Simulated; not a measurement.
Input and command of a calculation (plane waves; scalar-relativistic PAW potentials unless the input names others):

```yaml
crystal:
  lattice:
    - [6.2732363686, -1.8624493551, 0.0096728193]
    - [6.2732363686, 1.8624493551, 0.0096728193]
    - [-0.0506077953, 0.0, 3.7600918385]
  atoms:
    - { symbol: Nb, position: [0.8533779805, 0.8533779805, 0.9376219976], spin: 2.0 }
    - { symbol: Nb, position: [0.1466220195, 0.1466220195, 0.0623780024] }
    - { symbol: O, position: [0.8511423768, 0.8511423768, 0.4867474222] }
    - { symbol: O, position: [0.1488576232, 0.1488576232, 0.5132525778] }
    - { symbol: O, position: [0.0, 0.0, 0.0] }
    - { symbol: O, position: [0.6848451588, 0.6848451588, 0.0037574677] }
    - { symbol: O, position: [0.3151548412, 0.3151548412, 0.9962425323] }
basis:
  ecutwfc: 420
kpoints:
  mp_grid: { grid: [8, 8, 8] }
hamiltonian:
  xc: pbesol
scf:
  occupations: { method: gaussian, width: 0.05 }
  max_iter: 80
output:
  forces: true
  eigenvalues: true
  stress: true
```

```bash
dft run input.yaml --threads 2 --pin off --max-ram 5120MiB --backend cpu --events-out ev --progress --plain --runs-dir out
```

**Question.** Will this input run?

**Answer.** The program refuses it, because of a moment without spin polarisation (crystal.atoms[0].spin: not typed → 2.0). Without that key it is accepted.

Abridged log:
```
Error: inconsistent input (magnetization.spin_polarized): false but per-atom `spin:`, `per_species`, `initial_magnetization`, `magnetic_field`, or `spin_locking` is set
```